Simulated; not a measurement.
**CsMgPO₄: a ladder of calculations**

Cell of run 1: a structure deposited in the COD.

Space group P2_1/c (No. 14); a = 5.5034, b = 8.9550, c = 10.9927 Å, β = 119.35°.

```
site  Wyckoff  site symmetry       x       y       z
  Cs       4e              1  0.5453  0.9974  0.7927
  Mg       4e              1  0.1576  0.8172  0.4162
   P       4e              1  0.8236  0.6994  0.0833
 O13       4e              1  0.5281  0.7597  0.9844
 O17       4e              1  0.9141  0.7643  0.2239
 O21       4e              1  0.0206  0.7597  0.0407
 O25       4e              1  0.8390  0.5275  0.0899
```

One atom of each set is listed.

Relaxed positions (PBE, cell held):

Cs (0.5428, 0.9969, 0.7902)
Mg (0.1604, 0.8182, 0.4198)
P (0.8246, 0.7036, 0.0850)
O13 (0.5287, 0.7620, 0.9793)
O17 (0.8980, 0.7579, 0.2327)
O21 (0.0370, 0.7671, 0.0436)
O25 (0.8308, 0.5317, 0.0829)

All runs are DFT with the program (plane waves and PAW, scalar-relativistic unless spin–orbit coupling is named, Γ-centred meshes, Fermi–Dirac smearing where given) in this cell.

Run 1: PBE, atoms as given; 420 eV, 4×3×2 k-points, smearing 0.02 eV.
Run 2: PBE, atoms relaxed; 420 eV, 4×3×2 k-points, smearing 0.02 eV.
Run 3: r2SCAN, at the relaxed atoms; 500 eV, 4×3×2 k-points, smearing 0.02 eV.
Run 4: PBE with spin–orbit coupling, at the relaxed atoms; 420 eV, 4×3×2 k-points, smearing 0.02 eV.
Run 5: PBEsol, at the relaxed atoms; 420 eV, 4×3×2 k-points, smearing 0.02 eV.

```csv
run,Cs V_zz (η),O13 V_zz (η),O17 V_zz (η),O21 V_zz (η)
1,2.31 (0.76),8.41 (0.09),7.80 (0.05),6.85 (0.06)
2,2.47 (0.89),8.88 (0.08),9.13 (0.10),8.73 (0.08)
3,2.54 (0.89),9.02 (0.06),9.22 (0.10),8.86 (0.06)
4,?,?,?,?
5,2.41 (0.82),8.64 (0.08),8.91 (0.11),8.51 (0.08)
```

V_zz in 10²¹ V/m²; 4 of the 7 sets of like atoms are followed.

(1) Estimate the row of run 4.

Answers

(1) Cs: 2.47 (0.89); O13: 8.88 (0.08); O17: 9.13 (0.10); O21: 8.73 (0.08). It lies nearest to run 2, from whose tensors on these sites it differs by 0.01 at most (largest principal value of the difference). Taken one at a time, the positions of the atoms (as given or relaxed) move the tensors on these sites by up to 2.96 (largest principal value of the change, on O17), the functional (between the two that differ most) by 0.39 (O13), spin–orbit coupling by 0.01. On Cs V_xx and V_yy change places between runs (or their axes turn by over 50°), so η hides a larger change.

The database positions were far from equilibrium, so the relaxed structure may not be the compound's real one. In runs 1, 3 the atoms aren't at the calculated equilibrium (largest force 4.6, 0.58 eV/Å). The cell isn't the equilibrium one in run 1 (calculated pressure 7 GPa, with larger principal stresses), and the entry's cell may itself be off. Run 1: The database positions are far from the calculated equilibrium, so these values describe the entry as written and may be far from the real compound's.

Run times: 5 timed runs behind this (inputs of 28 atoms) took 39 s to 7.7 min of wall time each (median 84 s), on one thread of Intel Xeon 6975P-C (Granite Rapids). Launch command: `dft run input.yaml --threads 1 --pin off --max-ram 3072MiB --backend cpu --events-out ev --progress --plain --runs-dir out`. The hosts were shared, so the times are rough. The program was a development build.
